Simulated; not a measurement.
Crystal: BaP2Rh2.

```
CELL_PARAMETERS angstrom
-1.97503 1.97503 6.39543
1.97503 -1.97503 6.39543
1.97503 1.97503 -6.39543
ATOMIC_POSITIONS crystal
Ba 0.00000 0.00000 0.00000
Rh 0.25000 0.75000 0.50000
Rh 0.75000 0.25000 0.50000
P 0.34907 0.34907 0.00000
P 0.65093 0.65093 0.00000
```

The cell is a database's computed one.

```yaml
Program: an electronic-structure code
Task: relaxation of cell and atoms
Functional: PBE
Potentials_or_basis: built-in PAW
Cutoff: "420 eV (not typed: the program's choice for these potentials)"
k_mesh: 9 × 9 × 9
Occupations: fermi-dirac, width 0.05 eV
Spin: no spin polarisation
```

At the start: volume 19.96 Å³/atom.

Q: How do energy, volume and symmetry change on relaxing?

A: It ends after 5 steps and the volume is 20.02 Å³/atom (+0.3 %); space group I4/mmm (No. 139, to 0.05 Å).

Step by step:
```csv
step,energy change (eV),largest force (eV/Å),volume (Å³)
1,0.0000,0.3806,99.79
2,-0.0100,0.0282,99.71
3,-0.0103,0.0028,100.15
4,-0.0103,0.0003,100.09
5,-0.0104,0.0002,100.09
```

Final structure:
```
Ba Rh P
1.0
    -1.98135    1.98135    6.37381
     1.98135   -1.98135    6.37381
     1.98135    1.98135   -6.37381
Ba Rh P
1 2 2
Direct
  0.00000 0.00000 0.00000
  0.25000 0.75000 0.50000
  0.75000 0.25000 0.50000
  0.35083 0.35083 0.00000
  0.64917 0.64917 0.00000
```

Caveat: the plane-wave basis is chosen anew once the cell has moved, so the energies of steps on either side of that aren't comparable.

Time and hardware: the PBE cell relaxation behind this (5 atoms in its input) took 22 s of wall time on 2 threads of Intel Xeon Platinum 8488C (Sapphire Rapids), with a peak memory of 0.59 GiB. Command: `dft run input.yaml --threads 2 --pin off --max-ram 5632MiB --backend cpu --events-out ev --progress --plain --runs-dir out`. The host was shared with other jobs. The program was a development build.
